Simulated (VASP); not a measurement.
# Electron localisation function in VASP: time against k mesh

VASP 6.6.1. In each row only this setting changes. Both runs of a row used the same kind of processor and as many cores (2 or 4) on a shared host; rows can differ in both.

| Material | Functional | Atoms | k mesh, loosest | Irreducible k points | Time (s) | k mesh, tightest | Irreducible k points | Time (s) | Ratio |
|---|---|---|---|---|---|---|---|---|---|
| AlP (F-43m) | r2SCAN | 2 | 3 × 3 × 3 | 4 | 5.3 | 12 × 12 × 12 | 72 | 21 | 3.9 |
| Pb (Fm-3m) | r2SCAN | 1 | 4 × 4 × 4 | 8 | 7.8 | 13 × 13 × 13 | 84 | 30 | 3.9 |
| NbSi₂ (P6_222) | PBE | 9 | 3 × 3 × 2 | 6 | 5.8 | 9 × 9 × 6 | 48 | 31 | 5.3 |
| Mg (P6_3/mmc) | r2SCAN | 2 | 3 × 3 × 2 | 6 | 5.0 | 14 × 14 × 8 | 120 | 32 | 6.3 |
| PbSe (Fm-3m) | r2SCAN | 2 | 3 × 3 × 3 | 4 | 7.5 | 11 × 11 × 11 | 56 | 36 | 4.8 |
| AlFe (Pm-3m) | r2SCAN | 2 | 3 × 3 × 3 | 4 | 9.1 | 13 × 13 × 13 | 84 | 78 | 8.6 |
| SnO (P4/nmm) | r2SCAN | 4 | 3 × 3 × 2 | 6 | 9.8 | 10 × 10 × 8 | 105 | 84 | 8.5 |
| Bi (R-3m) | r2SCAN | 2 | 3 × 3 × 3 | 6 | 25 | 10 × 10 × 10 | 116 | 369 | 14.8 |

The tightest run takes 3.9 to 14.8 times as long as the loosest, 5.8 times in the median. These times include fixed costs, such as the start and steps that the setting doesn't touch.
